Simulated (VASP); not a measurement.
# VH2 (Fm-3m) in VASP: reference runs

Aim: a first look at VH2 with PBE, on the cell as given and on a disturbed one.

Everything below comes from runs of VASP 6.6.1. Logs are shortened: lines on timing, memory, paths and dates and some standing lists are left out, and cuts for length are marked.

## Step 1: The crystal as given

It takes space group Fm-3m (No. 225, cubic). Conventional cell: a = 4.271 Å, b = 4.271 Å, c = 4.271 Å, α = 90.00°, β = 90.00°, γ = 90.00°. V (site symmetry m-3m) has 8 H at 1.85 Å as nearest neighbours. H (site symmetry -43m) is surrounded by 4 V at 1.85 Å.

## Step 2: Single point, PBE, collinear spin, ferromagnetic start

The input, INCAR:

```
ALGO = Normal
EDIFF = 1E-7
ENCUT = 520
GGA = PE
ISIF = 2
ISMEAR = -1
ISPIN = 2
LASPH = T
LCHARG = F
LMAXMIX = 4
LORBIT = 11
LREAL = F
LWAVE = F
MAGMOM = 2 0 0
NBANDS = 18
NELM = 150
PREC = Accurate
SIGMA = 0.05
```

The input, KPOINTS:

```
k-points
0
Gamma
  11 11 11
```

The input, POSCAR:

```
VH2
1.0
    0.0000000000      2.1355000000      2.1355000000
    2.1355000000      0.0000000000      2.1355000000
    2.1355000000      2.1355000000      0.0000000000
V H
1 2
Direct
    0.0000000000      0.0000000000      0.0000000000
    0.7500000000      0.7500000000      0.7500000000
    0.2500000000      0.2500000000      0.2500000000
```

Potentials or basis: VASP PAW PBE potentials, release 64 (V_sv, H).

Command:

```console
cat potpaw_PBE.64/V_sv/POTCAR potpaw_PBE.64/H/POTCAR > POTCAR
mpirun -np 1 vasp_std > vasp.out
```

OUTCAR:

```text
EDIFF = 1E-7
   ENCUT = 520
   GGA = PE
   ISIF = 2
   ISMEAR = -1
   ISPIN = 2
   LASPH = T
   LORBIT = 11
   LREAL = F
   NELM = 150
   PREC = Accurate

 ion  position               nearest neighbor table
   1  0.000  0.000  0.000-   2 1.85   2 1.85   2 1.85   3 1.85   3 1.85   3 1.85   3 1.85   2 1.85

   2  0.750  0.750  0.750-   1 1.85   1 1.85   1 1.85   1 1.85
   3  0.250  0.250  0.250-   1 1.85   1 1.85   1 1.85   1 1.85

  LATTYP: Found a face centered cubic cell.
 ALAT       =     4.2710000000

  Lattice vectors:

 A1 = (   0.0000000000,   2.1355000000,   2.1355000000)
 A2 = (   2.1355000000,   0.0000000000,   2.1355000000)
 A3 = (   2.1355000000,   2.1355000000,   0.0000000000)

Analysis of symmetry for initial positions (statically):
=====================================================================
 Subroutine PRICEL returns:
 Original cell was already a primitive cell.

 Routine SETGRP: Setting up the symmetry group for a
 face centered cubic supercell.

 Subroutine GETGRP returns: Found 48 space group operations
 (whereof 48 operations were pure point group operations)
 out of a pool of 48 trial point group operations.

The static configuration has the point symmetry O_h .

Analysis of symmetry for dynamics (positions and initial velocities):
=====================================================================
 Subroutine PRICEL returns:
 Original cell was already a primitive cell.

 Routine SETGRP: Setting up the symmetry group for a
 face centered cubic supercell.

 Subroutine GETGRP returns: Found 48 space group operations
 (whereof 48 operations were pure point group operations)
 out of a pool of 48 trial point group operations.

The dynamic configuration has the point symmetry O_h .

Analysis of structural, dynamic, and magnetic symmetry:
=====================================================================
 Subroutine PRICEL returns:
 Original cell was already a primitive cell.

 Routine SETGRP: Setting up the symmetry group for a
 face centered cubic supercell.

 Subroutine GETGRP returns: Found 48 space group operations
 (whereof 48 operations were pure point group operations)
 out of a pool of 48 trial point group operations.

The overall configuration has the point symmetry O_h .

 Subroutine INISYM returns: Found 48 space group operations
 (whereof 48 operations are pure point group operations),
 and found     1 'primitive' translations

----------------------------------------------------------------------------------------

                                     Primitive cell

  volume of cell :      19.4773

  direct lattice vectors                    reciprocal lattice vectors
     0.000000000  2.135500000  2.135500000    -0.234137204  0.234137204  0.234137204
     2.135500000  0.000000000  2.135500000     0.234137204 -0.234137204  0.234137204
     2.135500000  2.135500000  0.000000000     0.234137204  0.234137204 -0.234137204

  length of vectors
     3.020053062  3.020053062  3.020053062     0.405537534  0.405537534  0.405537534

  position of ions in fractional coordinates (direct lattice)
     0.000000000  0.000000000  0.000000000
     0.750000000  0.750000000  0.750000000
     0.250000000  0.250000000  0.250000000

  ion indices of the primitive-cell ions
   primitive index   ion index
                 1           1
                 2           2
                 3           3

----------------------------------------------------------------------------------------

 KPOINTS: k-points

Automatic generation of k-mesh.
 Grid dimensions read from file:
 generate k-points for:   11   11   11

 Generating k-lattice:

  Cartesian coordinates                     Fractional coordinates (reciprocal lattice)
    -0.021285200  0.021285200  0.021285200     0.090909091  0.000000000  0.000000000
     0.021285200 -0.021285200  0.021285200     0.000000000  0.090909091  0.000000000
     0.021285200  0.021285200 -0.021285200     0.000000000  0.000000000  0.090909091

  Length of vectors
     0.036867049  0.036867049  0.036867049

  Shift w.r.t. Gamma in fractional coordinates (k-lattice)
     0.000000000  0.000000000  0.000000000

 Subroutine IBZKPT returns following result:
 ===========================================

 Found     56 irreducible k-points:

 Following reciprocal coordinates:
            Coordinates               Weight
  0.000000  0.000000  0.000000      1.000000
  0.090909  0.000000  0.000000      8.000000
  0.181818  0.000000  0.000000      8.000000
  0.272727  0.000000  0.000000      8.000000
  0.363636  0.000000  0.000000      8.000000
  0.454545  0.000000  0.000000      8.000000
[... 42 lines left out ...]
 -0.363636  0.363636  0.090909     48.000000
 -0.272727  0.363636  0.090909     24.000000
 [... further k-points ...]
   k-points           NKPTS =     56   k-points in BZ     NKDIM =     56   number of bands    NBANDS=     18
   number of dos      NEDOS =    301   number of ions     NIONS =      3
   total plane-waves  NPLWV =  13824
   dimension x,y,z NGX =    24 NGY =   24 NGZ =   24
   dimension x,y,z NGXF=    48 NGYF=   48 NGZF=   48
   ions per type =               1   2
   NGX,Y,Z   is equivalent  to a cutoff of  13.21, 13.21, 13.21 a.u.
   NGXF,Y,Z  is equivalent  to a cutoff of  26.42, 26.42, 26.42 a.u.
 SYSTEM =  unknown system
   PREC   = accura    normal or accurate (medium, high low for compatibility)
   ISTART =      0    job   : 0-new  1-cont  2-samecut
   ICHARG =      2    charge: 1-file 2-atom 10-const
   ISPIN  =      2    spin polarized calculation?
   LNONCOLLINEAR =      F non collinear calculations
   LSORBIT =      F    spin-orbit coupling
   LASPH  =      T    aspherical Exc in radial PAW
   ENCUT  =  520.0 eV  38.22 Ry    6.18 a.u.   5.62  5.62  5.62*2*pi/ulx,y,z
   NELM   =    150;   NELMIN=  2; NELMDL= -5     # of ELM steps
   EDIFF  = 0.1E-06   stopping-criterion for ELM
   LREAL  =      F    real-space projection
   EDIFFG = 0.1E-05   stopping-criterion for IOM
   NSW    =      0    number of steps for IOM
   IBRION =     -1    ionic relax: 0-MD 1-quasi-New 2-CG
   NFREE  =      0    steps in history (QN), initial steepest desc. (CG)
   ISIF   =      2    stress and relaxation
   ISYM   =      2    0-nonsym 1-usesym 2-fastsym
   POTIM  = 0.5000    time-step for ionic-motion
   TEBEG  =    0.0;   TEEND  =   0.0 temperature during run
   PSTRESS=    0.0 pullay stress
   NELECT =      15.0000    total number of electrons
   NUPDOWN=      -1.0000    fix difference up-down
   EMIN   =  10.00;   EMAX   =-10.00  energy-range for DOS
   EFERMI =   0.00;   METHOD = LEGACY
   ISMEAR =    -1;   SIGMA  =   0.05  broadening in eV -4-tet -1-fermi 0-gaus
   EFERMI_NEDOS =   21; number of points for ismear=-14 and -15
   IALGO  =     38    algorithm
   IMIX   =      4    mixing-type and parameters
     AMIX     =   0.40;   BMIX     =  1.00
     AMIX_MAG =   1.60;   BMIX_MAG =  1.00
  volume/ion in A,a.u.               =       6.49        43.81
  Fermi-wavevector in a.u.,A,eV,Ry     =   1.500591  2.835706 30.637237  2.251773
  Thomas-Fermi vector in A             =   2.612072
   LORBIT       =     11    0 simple, 1 ext, 2 COOP (PROOUT), +10 PAW based schemes
   GGA     = PE    functional components
   LHFCALC =     F    Hartree Fock is set to
   AEXX    =    0.0000 exact exchange contribution
   IVDW    =     0    specifies the selected vdW correction
   LEPSILON=     F    determine dielectric tensor
   LRPA    =     F    only Hartree local field effects (RPA)
 spin polarized calculation
  energy-cutoff  :      520.00
  volume of cell :       19.48
 maximum number of plane-waves:       534
   NGX = 11   NGY = 11   NGZ = 11

 number of electron      15.0000005 magnetization       0.0004506

 Free energy of the ion-electron system (eV)
  ---------------------------------------------------
  ext. energy  EPLUGINS =         0.00000000
  ---------------------------------------------------
  free energy    TOTEN  =       -16.38070554 eV

  energy without entropy =      -16.36814741  energy(sigma->0) =      -16.37442647

 E-fermi :   8.0724     XC(G=0): -12.1226

 val. band max:        8.0451730805   @ k =  -0.3636   0.2727   0.0909
 cond. band min:       8.0939592166   @ k =  -0.2727   0.2727   0.0909
 fundamental gap:      0.0487861362
 Fermi energy:         8.0724436424

 spin component 1

 k-point     1 :       0.0000    0.0000    0.0000
  band No.  band energies     occupation
      1     -56.5317      1.00000
      2     -30.2300      1.00000
      3     -30.2300      1.00000
      4     -30.2300      1.00000
      5      -3.2588      1.00000
      6       7.1269      1.00000
[... 10 lines left out ...]
     17      27.2911      0.00000
     18      27.2911      0.00000
[... 799 lines left out ...]
 k-point    40 :      -0.4545    0.1818    0.0909
  band No.  band energies     occupation
      1     -56.4815      1.00000
      2     -30.5245      1.00000
      3     -30.3217      1.00000
      4     -30.2843      1.00000
      5       0.6332      1.00000
      6       2.3774      1.00000
[... 10 lines left out ...]
     17      29.0783      0.00000
     18      33.2052      0.00000

 [... further k-points ...]

 spin component 2

 k-point     1 :       0.0000    0.0000    0.0000
  band No.  band energies     occupation
      1     -56.5314      1.00000
      2     -30.2297      1.00000
      3     -30.2297      1.00000
      4     -30.2297      1.00000
      5      -3.2587      1.00000
      6       7.1270      1.00000
[... 10 lines left out ...]
     17      27.2910      0.00000
     18      27.2910      0.00000
[... 799 lines left out ...]
 k-point    40 :      -0.4545    0.1818    0.0909
  band No.  band energies     occupation
      1     -56.4812      1.00000
      2     -30.5241      1.00000
      3     -30.3214      1.00000
      4     -30.2839      1.00000
      5       0.6333      1.00000
      6       2.3774      1.00000
[... 10 lines left out ...]
     17      29.0784      0.00000
     18      33.2053      0.00000

 [... further k-points ...]

------------------------ aborting loop because EDIFF is reached ----------------------------------------

  FORCE on cell =-STRESS in cart. coord.  units (eV):
  Direction    XX          YY          ZZ          XY          YZ          ZX
  --------------------------------------------------------------------------------------
  -------------------------------------------------------------------------------------
  Total       -0.8323064     -0.8323064     -0.8323064      0.0000000      0.0000000     -0.0000000
  in kB      -68.4644485    -68.4644485    -68.4644485      0.0000000      0.0000000     -0.0000000
  external PRESSURE =     -68.4644485 kB  Pullay stress =       0.0000000 kB

 VOLUME and BASIS-vectors are now :
 -----------------------------------------------------------------------------
  energy-cutoff  :      520.00
  volume of cell :       19.48
      direct lattice vectors                 reciprocal lattice vectors
     0.000000000  2.135500000  2.135500000    -0.234137204  0.234137204  0.234137204
     2.135500000  0.000000000  2.135500000     0.234137204 -0.234137204  0.234137204
     2.135500000  2.135500000  0.000000000     0.234137204  0.234137204 -0.234137204

 POSITION                                       TOTAL-FORCE (eV/Angst)
 -----------------------------------------------------------------------------------
      0.00000      0.00000      0.00000         0.000000     -0.000000      0.000000
      3.20325      3.20325      3.20325        -0.000000      0.000000      0.000000
      1.06775      1.06775      1.06775        -0.000000     -0.000000     -0.000000
 -----------------------------------------------------------------------------------
    total drift:                               -0.000000      0.000000      0.000000

  FREE ENERGIE OF THE ION-ELECTRON SYSTEM (eV)
  ---------------------------------------------------
  free  energy   TOTEN  =       -16.3807055352 eV

  energy  without entropy=      -16.3681474062  energy(sigma->0) =      -16.37442647

 total charge

# of ion       s       p       d       tot
------------------------------------------
    1        2.206   6.211   3.148  11.566
    2        0.573   0.026   0.000   0.599
    3        0.573   0.026   0.000   0.599
--------------------------------------------------
tot          3.352   6.263   3.148  12.764

 magnetization (x)

# of ion       s       p       d       tot
------------------------------------------
    1        0.000   0.000   0.000   0.000
    2       -0.000   0.000   0.000  -0.000
    3       -0.000   0.000   0.000  -0.000
--------------------------------------------------
tot         -0.000   0.000   0.000   0.000
```

Wall time 30 s (1 thread of Intel Xeon Platinum 8559C (Emerald Rapids), shared host); peak memory 0.15 GiB.

What came out:

| Property | Result |
| --- | --- |
| Free energy | -16.3807 eV |
| Pressure | -6.8 GPa |
| Band gap on the k mesh | none (metal or under the smearing width) |
| Net moment | 0.00 μB per cell |
| Valence electrons inside the program's atomic spheres | V 11.57; H 0.60 |

## Step 3: Single point, PBE, collinear spin, ferromagnetic start (atoms moved at random, drawn with an rms of 0.05 Å)

The input, INCAR:

```
SYSTEM = VH2
  PREC = Accurate
  ENCUT = 520
  EDIFF = 1E-7
  ISMEAR = -1
  SIGMA = 0.05
  LREAL = .FALSE.
  LASPH = .TRUE.
  NELM = 100
  ALGO = Normal
  ISIF = 2
  LWAVE = .FALSE.
  LCHARG = .TRUE.
  ISPIN = 2
  MAGMOM = 2 0 0
  LORBIT = 11
  LMAXMIX = 4
  GGA = PE
  LELF = .TRUE.
  LVHAR = .TRUE.
  NBANDS = 18
```

The input, KPOINTS:

```
Automatic mesh
0
G
  11 11 11
  0 0 0
```

The input, POSCAR:

```
VH2
1.0
    0.0000000000      2.1355000000      2.1355000000
    2.1355000000      0.0000000000      2.1355000000
    2.1355000000      2.1355000000      0.0000000000
V H
1 2
Direct
   -0.0090260000     -0.0131640000      0.0204870000
    0.7468070000      0.7383480000      0.7505970000
    0.2331700000      0.2625400000      0.2554210000
```

Potentials or basis: VASP PAW PBE potentials, release 64 (V_sv, H).

Command:

```console
cat potpaw_PBE.64/V_sv/POTCAR potpaw_PBE.64/H/POTCAR > POTCAR
mpirun -np 1 vasp_std > vasp.out
```

Wall time 3.9 min (1 thread of Intel Xeon Platinum 8559C (Emerald Rapids), shared host); peak memory 0.42 GiB.

The run converged. Its results:

* Free energy: -16.3625 eV
* Pressure: -6.6 GPa
* Largest force: 0.449 eV/Å
* Band gap on the k mesh: none (metal or under the smearing width)
* Net moment: 0.00 μB per cell
* Valence electrons inside the program's atomic spheres: V 11.57; H 0.60

Forces in eV/Å, atoms in the order of the input:
```
V   -0.043 -0.358  0.268
H    0.234  0.117 -0.063
H   -0.191  0.241 -0.205
```

Stress tensor (GPa, compression positive):
```
-6.52 -0.67  0.59
-0.67 -6.61 -2.09
 0.59 -2.09 -6.53
```

Levels at points of the mesh, in eV from the Fermi level:
Spin up:
```
           k point  band 3  band 4  band 5  band 6  band 7  band 8  band 9  band 10  band 11  band 12
(0.00, 0.00, 0.00)  -38.30  -38.30  -11.33   -1.04   -0.95   -0.93    0.71     0.71     1.15    15.60
```
Spin down:
```csv
k point,band 5,band 6,band 7,band 8,band 9,band 10
"(0.00, 0.00, 0.00)",-11.33,-1.04,-0.95,-0.93,0.71,0.71
```
